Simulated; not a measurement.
# Zn2SeS (P-4m2): equation of state

How stiff is Zn2SeS in PBE, and what volume does it want? The cell is scaled to several volumes.

Everything below comes from runs of the program. Logs are shortened: lines on timing, memory, paths and dates and some standing lists are left out, and cuts for length are marked.

## 1. Starting point

It takes space group P-4m2 (No. 115, tetragonal). Conventional cell: a = 3.909 Å, b = 3.909 Å, c = 5.522 Å, α = 90.00°, β = 90.00°, γ = 90.00°. Around Se (site symmetry -4m2) lie 4 Zn at 2.44 Å. Zn (site symmetry 2mm) has 2 S at 2.35 Å and 2 Se at 2.44 Å as nearest neighbours. S (site symmetry -4m2) has 4 Zn at 2.35 Å as nearest neighbours.

The cell comes from a database or a generator and needn't be the stable form of this composition.

## 2. Single point, PBE, 19.83 Å³/atom (volume scaled by 0.94)

Contents of input.yaml:

```yaml
crystal:
  lattice:
    - [3.829483299, 0.0, 0.0]
    - [0.0, 3.829483299, 0.0]
    - [0.0, 0.0, 5.4093872819]
  atoms:
    - { symbol: Se, position: [0.0, 0.0, 0.5] }
    - { symbol: Zn, position: [0.0, 0.5, 0.23693637] }
    - { symbol: Zn, position: [0.5, 0.0, 0.76306363] }
    - { symbol: S, position: [0.5, 0.5, 0.0] }
hamiltonian:
  xc: pbe
  pseudopotentials: { kind: paw }
kpoints:
  mp_grid: { grid: [7, 7, 5] }
scf:
  occupations: { method: fermi_dirac, width: 0.05 }
output:
  forces: true
  stress: true
  eigenvalues: true
```

Potentials or basis: built-in PAW.

Started as:

```
dft run input.yaml --threads 2 --pin off --max-ram 5120MiB --backend cpu --events-out ev --progress --plain --runs-dir out
```

Output:

```text
Warning: RAYON_NUM_THREADS=2 ignored (pool sized by the plan → 2); use --threads N
Engine: dft, aarch64-unknown-linux-gnu
Pseudopotentials: kind: paw
Pseudopotential: Se, paw, valence charge 16, recommended cutoff 420 eV (normal), Se.paw
Pseudopotential: Zn, paw, valence charge 12, recommended cutoff 420 eV (normal), Zn.paw
Pseudopotential: S, paw, valence charge 6, recommended cutoff 420 eV (normal), S.paw
Functional definition: PBE
  parameter kappa = 0.804
  parameter beta = 0.06672455060314922
  exchange = pbe_x(kappa = kappa, mu = beta*pi^2/3)
  correlation = pbe_c(beta = beta)
Crystal: 4 atoms, lattice volume = 79.328 Å³
Basis set: ecut = 420 eV, 1523 PW (Γ), exchange–correlation on 54×54×80 points (8 copies of the dense FFT grid, shifted against one another)
Bands: 28, of which v1, the nominal top of the filled ones, is band 23 counted from 1 (22 counted from 0)
Symmetry: 8 space group operations
Space group: P-4m2 (ITA 115), of the structure as read, at distance tolerance 4.3e-5 Å
k-points: 30 of 245 (time reversal used)
Non-local potential: Se, projectors of the file, l = 0: 2, l = 1: 2, l = 2: 3, l = 3: 1
Non-local potential: Zn, projectors of the file, l = 0: 2, l = 1: 2, l = 2: 3, l = 3: 1
Non-local potential: S, projectors of the file, l = 0: 2, l = 1: 2, l = 2: 2
PAW form: soft (Blöchl's): semilocal exchange-correlation on the pseudo side does not see the compensation charge
PAW one-centre angular grid: Se, 590 points (default); XC on 64 Gauss nodes
PAW one-centre angular grid: Zn, 590 points (default); XC on 64 Gauss nodes
PAW one-centre angular grid: S, 110 points (default); XC on 64 Gauss nodes
Initial density: superposition of atomic densities (neutral atoms: chi_scale 0, normalization atom), corrected by the library's trained network
Initial wavefunctions: pseudopotential atomic-orbital guess
Functional: x = pbe(κ = 0.804, μ = 0.2195149727645171), c = pbe(β = 0.06672455060314922)
SCF iter   1: F=—  HF=-13012.063290 eV  |F-HF|=—  |Δ(HF+E_count)|=         —  Δρ=6.54e-4  dr2=3.76e-4  ethr=1.77e-3  ⟨swp⟩=5.9  Hψ=3890  notcnv=0
preconditioner: auto → Resta (q_TF=auto, 2.491 Å⁻¹)  ε∞=6.0  [insulator: Δε(μ)=1.856 eV  Ē_g=11.230 eV  σ=0.050 eV  W_gap=1.00  n_scr=20 (ndim 8)  ℏωp=25.0 eV  f_vac=0.050  D(μ)=0.00/eV (n_scr^D=0)  ε∞_Penn≈6.0]
SCF iter   2: F=—  HF=-13012.063068 eV  |F-HF|=—  |Δ(HF+E_count)|=   2.22e-4  Δρ=5.13e-4  dr2=2.30e-4  ethr=8.18e-7  ⟨swp⟩=2.0  Hψ=1771  notcnv=0
SCF iter   3: F=—  HF=-13012.063104 eV  |F-HF|=—  |Δ(HF+E_count)|=   3.53e-5  Δρ=1.96e-4  dr2=2.26e-5  ethr=4.99e-7  ⟨swp⟩=2.0  Hψ=1501  notcnv=0
SCF iter   4: F=—  HF=-13012.063024 eV  |F-HF|=—  |Δ(HF+E_count)|=   8.01e-5  Δρ=9.98e-5  dr2=9.51e-6  ethr=4.92e-8  ⟨swp⟩=2.0  Hψ=1501  notcnv=0
SCF iter   5: F=—  HF=-13012.063022 eV  |F-HF|=—  |Δ(HF+E_count)|=   1.41e-6  Δρ=6.11e-5  dr2=2.86e-6  ethr=2.07e-8  ⟨swp⟩=2.0  Hψ=1501  notcnv=0
SCF iter   6: F=—  HF=-13012.063022 eV  |F-HF|=—  |Δ(HF+E_count)|=   2.83e-7  Δρ=1.70e-5  dr2=5.45e-7  ethr=6.22e-9  ⟨swp⟩=2.0  Hψ=1501  notcnv=0
SCF iter   7: F=-13012.063022 eV  HF=-13012.063022 eV  |F-HF|=4.54e-8  |Δ(HF+E_count)|=   4.58e-7  Δρ=5.71e-6  dr2=5.45e-8  ethr=2.17e-10  ⟨swp⟩=6.1  Hψ=4200  notcnv=0
SCF 1 converged in 7 iterations: F = -13012.063022 eV  dr2 = 5.45e-8
SCF converged after 7 iterations
Free energy (F): -13012.063022 eV
Harris-Foulkes:  -13012.063022 eV  (|F-HF|=4.54e-8)
Internal energy: -13012.063022 eV  (E = F + TS)
E sigma→0 (E₀):  -13012.063022 eV
Fermi energy:    8.276182 eV
--- Per-component energies (eV) ---
  E_band       = -344.219894
  E_kinetic    = 492.036895
  E_local      = -6451.417454  (includes V_loc(G=0)·N_el)
  E_nonlocal   = 659.725377
  E_hartree    = 2912.523810
  E_xc         = -477.974848
  E_vxc        = -292.614807  (∫ρ·V_xc dr)
  E_paw        = -6166.004944  (= ΣΔE_a)
  E_vpaw       = -576.996686  (= ΣTr[D̂ρ^β])
  E_aug_tail   = -0.001313  (compensation charges beyond the density's cutoff)
  E_ewald      = -3980.950545
  E_smearing   = -0.000000  (= −TS)
  E_closure    = 0.000000  (closes the sum)
  Σ components = -13012.063022   (vs F -13012.063022, Δ=0.00e0)
--- Forces (eV/Å), atoms counted from 1 ---
  atom   1  Se     0.00000000     0.00000000     0.00000000
  atom   2  Zn    -0.00000000     0.00000000    -0.05174876
  atom   3  Zn    -0.00000000     0.00000000     0.05174876
  atom   4  S      0.00000000     0.00000000     0.00000000
  max |Σ_I F_I| component: 2.78e-17 eV/Å
--- Stress (GPa, compression-positive) ---
        7.358353       0.000000      -0.000000
        0.000000       7.358353       0.000000
       -0.000000       0.000000       7.392913
  P = ⅓ Tr σ = 7.3699 GPa (73.699 kbar)
--- Band table (eV; the first three rows and the last of 30) ---
  k-point 0: bands = ["-39.5127", "-39.5127", "-39.5105", "-39.5012", "-39.4951", "-6.4097", "-5.0928", "0.4712", "0.5374", "0.5374", "0.5722", "0.8955", "0.8955", "1.0480", "1.0481", "1.1243", "1.2791", "2.3275", "4.7583", "4.7583", "7.2498", "7.3136", "7.3136", "9.1761", "10.3443", "10.9672", "13.3176", "13.3176"]
  k-point 1: bands = ["-39.5127", "-39.5127", "-39.5105", "-39.5012", "-39.4951", "-6.3041", "-5.2440", "0.4649", "0.5553", "0.5607", "0.5607", "0.8540", "0.8540", "1.0335", "1.0543", "1.1180", "1.1335", "2.8264", "4.9378", "4.9378", "6.3790", "7.0103", "7.0103", "10.0635", "10.5997", "11.1665", "12.8393", "13.7830"]
  k-point 2: bands = ["-39.5127", "-39.5127", "-39.5105", "-39.5012", "-39.4951", "-6.0120", "-5.6079", "0.4570", "0.5224", "0.6205", "0.6205", "0.7658", "0.7658", "0.9934", "1.0429", "1.0687", "1.1036", "3.8506", "5.0766", "5.3789", "5.3789", "6.3933", "6.3933", "10.9175", "11.4927", "11.5451", "12.0226", "14.9404"]
  k-point 29: bands = ["-39.5129", "-39.5129", "-39.5102", "-39.5004", "-39.4953", "-5.1776", "-5.0674", "0.6358", "0.6388", "0.7836", "0.8407", "0.9487", "0.9737", "1.0458", "1.0554", "1.3499", "1.4226", "2.2719", "2.3870", "3.8582", "4.1618", "4.7410", "4.9019", "11.9302", "12.4718", "12.9162", "13.4048", "14.5159"]
```

Wall time 3.4 s (2 threads of Arm Neoverse V2, shared host); peak memory 0.34 GiB.

What came out:

```yaml
Free_energy: -13012.0630 eV
Pressure: 7.4 GPa
Largest_force: 0.052 eV/Å
Band_gap_on_the_k_mesh: 1.86 eV, direct
```

Caveat: odd divisions of the mesh miss points on the zone boundary, where band edges often lie, so the gap on the mesh can be too wide.

## 3. Single point, PBE, 20.25 Å³/atom (volume scaled by 0.96)

Changes to input.yaml since step 2:

```diff
@@ -2,5 +2,5 @@
   lattice:
-    - [3.829483299, 0.0, 0.0]
-    - [0.0, 3.829483299, 0.0]
-    - [0.0, 0.0, 5.4093872819]
+    - [3.8564523798, 0.0, 0.0]
+    - [0.0, 3.8564523798, 0.0]
+    - [0.0, 0.0, 5.4474828136]
   atoms:
```

Potentials or basis: built-in PAW.

Started as:

```
dft run input.yaml --threads 2 --pin off --max-ram 5120MiB --backend cpu --events-out ev --progress --plain --runs-dir out
```

Run time: 3.5 s. Hardware: 2 threads of Arm Neoverse V2, shared host; peak memory 0.35 GiB.

Results (log left out):

| Property | Result |
| --- | --- |
| Free energy | -13012.1305 eV |
| Pressure | 5.5 GPa |
| Largest force | 0.038 eV/Å |
| Band gap on the k mesh | 1.78 eV, direct |

Caveat: odd divisions of the mesh miss points on the zone boundary, where band edges often lie, so the gap on the mesh can be too wide.

## 4. Single point, PBE, 20.68 Å³/atom (volume scaled by 0.98)

Changes to input.yaml since step 3:

```diff
@@ -2,5 +2,5 @@
   lattice:
-    - [3.8564523798, 0.0, 0.0]
-    - [0.0, 3.8564523798, 0.0]
-    - [0.0, 0.0, 5.4474828136]
+    - [3.8830494435, 0.0, 0.0]
+    - [0.0, 3.8830494435, 0.0]
+    - [0.0, 0.0, 5.4850528479]
   atoms:
```

Started as:

```
dft run input.yaml --threads 2 --pin off --max-ram 5120MiB --backend cpu --events-out ev --progress --plain --runs-dir out
```

It took 3.5 s on 2 threads of Arm Neoverse V2, shared host; peak memory 0.35 GiB.

Results (log left out):

```
Free energy            : -13012.1790 eV
Pressure               : 3.8 GPa
Largest force          : 0.026 eV/Å
Band gap on the k mesh : 1.70 eV, direct
```

Caveat: odd divisions of the mesh miss points on the zone boundary, where band edges often lie, so the gap on the mesh can be too wide.

## 5. Single point, PBE, 21.10 Å³/atom

Changes to input.yaml since step 4:

```diff
@@ -2,5 +2,5 @@
   lattice:
-    - [3.8830494435, 0.0, 0.0]
-    - [0.0, 3.8830494435, 0.0]
-    - [0.0, 0.0, 5.4850528479]
+    - [3.90928706, 0.0, 0.0]
+    - [0.0, 3.90928706, 0.0]
+    - [0.0, 0.0, 5.52211514]
   atoms:
```

Started as:

```
dft run input.yaml --threads 2 --pin off --max-ram 5120MiB --backend cpu --events-out ev --progress --plain --runs-dir out
```

Run time: 3.5 s. Hardware: 2 threads of Arm Neoverse V2, shared host; peak memory 0.35 GiB.

It converged, with:

* Free energy: -13012.2105 eV
* Pressure: 2.2 GPa
* Largest force: 0.014 eV/Å
* Band gap on the k mesh: 1.61 eV, direct

Caveat: odd divisions of the mesh miss points on the zone boundary, where band edges often lie, so the gap on the mesh can be too wide.

## 6. Single point, PBE, 21.52 Å³/atom (volume scaled by 1.02)

Changes to input.yaml since step 5:

```diff
@@ -2,5 +2,5 @@
   lattice:
-    - [3.90928706, 0.0, 0.0]
-    - [0.0, 3.90928706, 0.0]
-    - [0.0, 0.0, 5.52211514]
+    - [3.9351771328, 0.0, 0.0]
+    - [0.0, 3.9351771328, 0.0]
+    - [0.0, 0.0, 5.5586865047]
   atoms:
@@ -21 +21,5 @@
   eigenvalues: true
+  write_density: true
+  write_potential: true
+  elf: true
+  volumetric_format: npy
```

Potentials or basis: built-in PAW.

Started as:

```
dft run input.yaml --threads 2 --pin off --max-ram 5120MiB --backend cpu --events-out ev --progress --plain --runs-dir out
```

Run time: 4.9 s. Hardware: 2 threads of Arm Neoverse V2, shared host; peak memory 0.36 GiB.

The run converged. Its results:

| Item | Value |
| --- | --- |
| Free energy | -13012.2267 eV |
| Pressure | 0.9 GPa |
| Largest force | 0.004 eV/Å |
| Band gap on the k mesh | 1.54 eV, direct |

Caveat: odd divisions of the mesh miss points on the zone boundary, where band edges often lie, so the gap on the mesh can be too wide.

## 7. Single point, PBE, 21.94 Å³/atom (volume scaled by 1.04)

Changes to input.yaml since step 6:

```diff
@@ -2,5 +2,5 @@
   lattice:
-    - [3.9351771328, 0.0, 0.0]
-    - [0.0, 3.9351771328, 0.0]
-    - [0.0, 0.0, 5.5586865047]
+    - [3.9607309471, 0.0, 0.0]
+    - [0.0, 3.9607309471, 0.0]
+    - [0.0, 0.0, 5.5947828831]
   atoms:
@@ -21,5 +21 @@
   eigenvalues: true
-  write_density: true
-  write_potential: true
-  elf: true
-  volumetric_format: npy
```

Started as:

```
dft run input.yaml --threads 2 --pin off --max-ram 5120MiB --backend cpu --events-out ev --progress --plain --runs-dir out
```

It took 4 s on 2 threads of Arm Neoverse V2, shared host; peak memory 0.35 GiB.

The run converged. Its results:

```
Free energy            : -13012.2291 eV
Pressure               : -0.4 GPa
Largest force          : 0.006 eV/Å
Band gap on the k mesh : 1.46 eV, direct
```

Caveat: odd divisions of the mesh miss points on the zone boundary, where band edges often lie, so the gap on the mesh can be too wide.

## 8. Single point, PBE, 22.36 Å³/atom (volume scaled by 1.06)

Changes to input.yaml since step 7:

```diff
@@ -2,5 +2,5 @@
   lattice:
-    - [3.9607309471, 0.0, 0.0]
-    - [0.0, 3.9607309471, 0.0]
-    - [0.0, 0.0, 5.5947828831]
+    - [3.9859592129, 0.0, 0.0]
+    - [0.0, 3.9859592129, 0.0]
+    - [0.0, 0.0, 5.6304194036]
   atoms:
@@ -21 +21,5 @@
   eigenvalues: true
+  write_density: true
+  write_potential: true
+  elf: true
+  volumetric_format: npy
```

Started as:

```
dft run input.yaml --threads 2 --pin off --max-ram 5120MiB --backend cpu --events-out ev --progress --plain --runs-dir out
```

It took 5.4 s on 2 threads of Arm Neoverse V2, shared host; peak memory 0.36 GiB.

It converged, with:

| Quantity | Value |
| --- | --- |
| Free energy | -13012.2192 eV |
| Pressure | -1.5 GPa |
| Largest force | 0.014 eV/Å |
| Band gap on the k mesh | 1.38 eV, direct |

Caveat: odd divisions of the mesh miss points on the zone boundary, where band edges often lie, so the gap on the mesh can be too wide.

## 9. Equation of state, PBE

Potentials or basis: built-in PAW.

This step only gathers the single runs of the series.

Results:

```yaml
Equilibrium_volume: 21.81 Å³/atom
Bulk_modulus_at_fixed_shape_and_positions: 63 GPa
Pressure_derivative_of_the_bulk_modulus: 4.5
```

Energy against volume, from the lowest point:
| volume (Å³/atom) | energy (meV/atom) |
| --- | --- |
| 19.832 | 41.52 |
| 20.254 | 24.66 |
| 20.676 | 12.53 |
| 21.098 | 4.66 |
| 21.520 | 0.61 |
| 21.942 | 0.00 |
| 22.364 | 2.49 |

Caveat: the cell was scaled at fixed shape and fractional positions, which overstates the stiffness of a crystal with free parameters, most of all of layers and chains.
